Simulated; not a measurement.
PdRh:

```xyz
2
Lattice="1.3792 0.7963 4.4952 -1.3792 0.7963 4.4952 0.0000 -1.5926 4.4952" Properties=species:S:1:pos:R:3 pbc="T T T"
Pd    0.0000    0.0000    0.0000
Rh    0.0000    0.0000    6.7429
```

The cell comes from a database or a generator and needn't be the stable form of this composition.

```yaml
Program: an electronic-structure code
Task: single point
Functional: PBEsol
Potentials_or_basis: built-in PAW
Cutoff: "420 eV (not typed: the program's choice for these potentials)"
k_mesh: 11 × 11 × 11
Occupations: fermi-dirac, width 0.05 eV
Spin: no spin polarisation
```

On this cell: pressure -11.7 GPa; largest force under 0.003 eV/Å; band gap on the k mesh none (metal or under the smearing width).

The same run follows on a disturbed copy (atoms moved at random, drawn with an rms of 0.05 Å):

```
CELL_PARAMETERS angstrom
1.37921 0.79629 4.49525
-1.37921 0.79629 4.49525
0.00000 -1.59258 4.49525
ATOMIC_POSITIONS crystal
Pd 0.00684 0.99841 0.98994
Rh 0.51873 0.48801 0.49523
```

What changes?

The energy (extrapolated to zero smearing) moves by +2.7 meV/atom; pressure -11.6 GPa; largest force 0.279 eV/Å; band gap on the k mesh none (metal or under the smearing width).

Forces in eV/Å, atoms in the order of the input:
```
Pd   0.086 -0.021  0.265
Rh  -0.086  0.021 -0.265
```

Stress tensor (GPa, compression positive):
```
-11.91  -0.05   0.10
 -0.05 -11.94  -0.05
  0.10  -0.05 -10.86
```

Caveats: the PAW data sets come from PBE, with cores solved anew for the run's functional, which leaves a small shift of forces and pressure.

Of two timed runs behind this (PBEsol single point; inputs of 2 atoms), the shorter took 3.7 s of wall time and the longer 20 s, on one thread of Intel Xeon at 2.3 GHz. Launch command: `dft run input.yaml --threads 1 --pin off --max-ram 3584MiB --backend cpu --events-out ev --progress --plain --runs-dir out`. The hosts were shared, so the times are rough. The program was a development build.
